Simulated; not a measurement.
# HgPd: strain energy, fitted

HgPd, P4/mmm, a = 3.070 Å, c = 3.817 Å. The structure is a COD entry; whether it is the stable form wasn't checked. The program: PBE, PAW, 420 eV, Γ-centred 14×14×12 mesh on 2 atoms, Gaussian smearing 0.10 eV; no spin polarisation. Series: biaxial strain in the a-b plane, c and atoms relaxed; x is the strain in per cent. y is the free energy over the unstrained cell, V0 = 17.992 Å³/atom.

```
x (%) y (meV/atom)
 -4.5             ?
 -3.0         12.46
 -1.5          2.80
  0.0          0.00
  1.5          1.78
  3.0          4.54
  4.5          8.15
```

Q: Fit y = c2 x² + c3 x³ to the other rows, turn c2 into a modulus, and predict the missing energy.

A: Least squares on the rows shown. y = 0.97897 x² − 0.13093 x³. In eV per unit strain² c2 is 9.790; M is the biaxial modulus (E = M V0 ε²): 9.790 × 160.2 / (17.992) = 87 GPa. With a term in x⁴ added, the coefficient of x² becomes 0.8804, 10 % less, which shows how far this figure hangs on the form. At x = -4.5 the fit asked for gives 31.76 meV/atom. The run gave 30.11 meV/atom, so the fit is 1.65 meV/atom too high, 5.5 % of the span of the series, against an rms of 0.36 meV/atom on the fitted rows. The row lies outside the fitted range. With a term in x⁴ added, a fit to the same known rows predicts 34.46 meV/atom, further off still.

Spin–orbit coupling is left out, which can shift energies with elements as heavy as these.

Wall time of the runs with 2 atoms in the input, where recorded: PBE single point, 10 s; PBE cell relaxation (6 runs), 21 to 36 s each. They ran on one thread (processor not recorded). This isn't a like-for-like benchmark. The program was a development build.
